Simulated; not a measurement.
**A point defect in ZnSnO3**

Theory: DFT PBE, scalar-relativistic, plane waves, PAW. Settings: 420 eV cutoff, 2×2×2 k-mesh, shifted by half a step, Gaussian smearing of 0.01 eV, collinear spin in charge +1, -1 alone.

Host crystal, relaxed:

```
CELL_PARAMETERS angstrom
2.68581 1.55065 4.75938
-2.68581 1.55065 4.75938
0.00000 -3.10131 4.75938
ATOMIC_POSITIONS crystal
Zn 0.36636 0.36636 0.36636
Zn 0.63364 0.63364 0.63364
Sn 0.15017 0.15017 0.15017
Sn 0.84983 0.84983 0.84983
O 0.05055 0.44547 0.75978
O 0.75978 0.05055 0.44547
O 0.44547 0.75978 0.05055
O 0.94945 0.55453 0.24022
O 0.55453 0.24022 0.94945
O 0.24022 0.94945 0.55453
```

Supercell of 40 atoms, rows in host cell vectors: -1 1 1; 1 -1 1; 1 1 -1. Atoms relax at the host's cell, keeping the symmetry that the supercell leaves at the site. The cell is small, so energies carry finite-size errors of tenths of an eV. The host's Kohn–Sham gap is 1.32 eV. Atoms are taken from and returned to the elements' standard states. Charged cells are corrected for image charges with the computed static dielectric tensor (mean 16.6) and aligned with the host's potential at far atoms (alignment terms reach 0.71 eV; the program doubts the alignment in some charges, where it is up to 0.71 eV). No band-filling term is added, and the Fermi level counts from the host's valence band top.

The defect is a foreign atom on a Sn site at (0.150, 0.150, 0.150) of the host cell.

| charge | E_f at the valence band top (eV) | over the neutral state (eV) | moment (μB) | largest move (Å) | atoms near the site |
| --- | --- | --- | --- | --- | --- |
| +1 | 2.40 | -0.10 | 1.00 | 0.73 | 3 O at 1.31 Å |
| 0 | 2.50 | 0.00 | 0.00 | 0.78 | 3 O at 1.31 Å |
| -1 | 5.26 | 2.76 | 0.50 | 0.80 | 3 O at 1.30 Å |

Among the charges computed the stable one is +1 at the valence band top, changing to 0 at 0.10 eV. In charge -1 the extra carrier would gain by moving to a band edge of the host, so it isn't bound in the gap. In charge -1 the cell has partly filled bands: a level of the defect may be part filled, the carrier may sit in the host's bands, or levels may cross between the k points, so transitions that involve it are doubtful. Without the alignment that the program doubts, the level (+1/0) would lie at -0.61 eV, outside the gap, so these runs don't decide whether the defect changes charge there. Fractional moments come from partly filled bands of the small cell.

(1) Which element is it? Judge by the nearest distance in charge 0 and covalent radii.
A. Re
B. Cs
C. Ta
D. Au
E. C

Results:

(1) E. The nearest neighbour is O at 1.31 Å, and the summed covalent radii with O are 2.02 Å for Au, 1.42 Å for C, 3.10 Å for Cs, 2.17 Å for Re, 2.36 Å for Ta, so C fits best. Bonds can miss such sums by a tenth of an ångström or more.

Cost: 8 of the runs behind this (inputs of 2 to 40 atoms) needed 2.5 to 85 s of wall time each (median 25 s), on 1 to 4 threads of Intel Xeon 6975P-C (Granite Rapids) or Intel Xeon Platinum 8488C (Sapphire Rapids), where recorded. Among them: PBE single point, 3.1 s on 4 threads; PBE relaxation (3 runs), 71 to 85 s each on 4 threads. Launch command of the longest: `dft run input.yaml --threads 4 --pin off --max-ram 10240MiB --backend cpu --events-out ev --progress --plain --runs-dir out`. This isn't a like-for-like benchmark. Some machines were shared, so the times are rough. The program was a development build.
